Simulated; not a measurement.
## Ti2CN under changes of volume

One of the cells (9.832 Å³/atom); the others are scaled copies at fixed shape and fractional positions:

```
CELL_PARAMETERS angstrom
1.51362 0.87389 4.95553
-1.51362 0.87389 4.95553
0.00000 -1.74778 4.95553
ATOMIC_POSITIONS crystal
Ti 0.25077 0.25077 0.25077
Ti 0.74923 0.74923 0.74923
N 0.50000 0.50000 0.50000
C 0.00000 0.00000 0.00000
```

The cell comes from a database or a generator and needn't be the stable form of this composition.

```yaml
Program: an electronic-structure code
Functional: PBEsol
Potentials_or_basis: built-in PAW
Cutoff: "420 eV (not typed: the program's choice for these potentials)"
k_mesh: 10 × 10 × 10
Occupations: fermi-dirac, width 0.05 eV
Spin: no spin polarisation
```

```csv
volume (Å³/atom),energy over the lowest point (meV/atom),pressure (GPa),largest force (eV/Å)
9.242,?,?,?
9.439,1.97,4.7,0.188
9.636,0.00,-1.3,0.144
9.832,5.03,-6.7,0.102
10.029,16.38,-11.6,0.063
10.226,33.39,-16.0,0.026
10.422,55.51,-19.9,0.009
```

Problem. What does the run at 9.242 Å³/atom give?

Solution. Energy over the lowest point 11.73 meV/atom; pressure 11.4 GPa; largest force 0.235 eV/Å.

Worked out: A Birch-Murnaghan fit of order 3 (a polynomial in V^(-2/3)) to the other rows has its minimum at 9.59 Å³/atom with B0 = V·E''(V) = 284 GPa and B' = 4.0 at fixed shape and positions, which overstates the stiffness. It gives 11.67 meV/atom at 9.242 Å³/atom, against the run's 11.73, and -dE/dV = 11.3 GPa, against 11.4.

Energies are extrapolated to zero smearing.

Caveats: the PAW data sets come from PBE, with cores solved anew for the run's functional, which leaves a small shift of forces and pressure.

Timing: 7 timed runs behind this (PBEsol single point; inputs of 4 atoms) needed 5.1 to 8.8 s of wall time each (median 7.9 s), on one thread of Intel Xeon at 2.3 GHz. Launch command: `dft run input.yaml --threads 1 --pin off --max-ram 3584MiB --backend cpu --events-out ev --progress --plain --runs-dir out`. The hosts were shared with other jobs. The program was a development build.
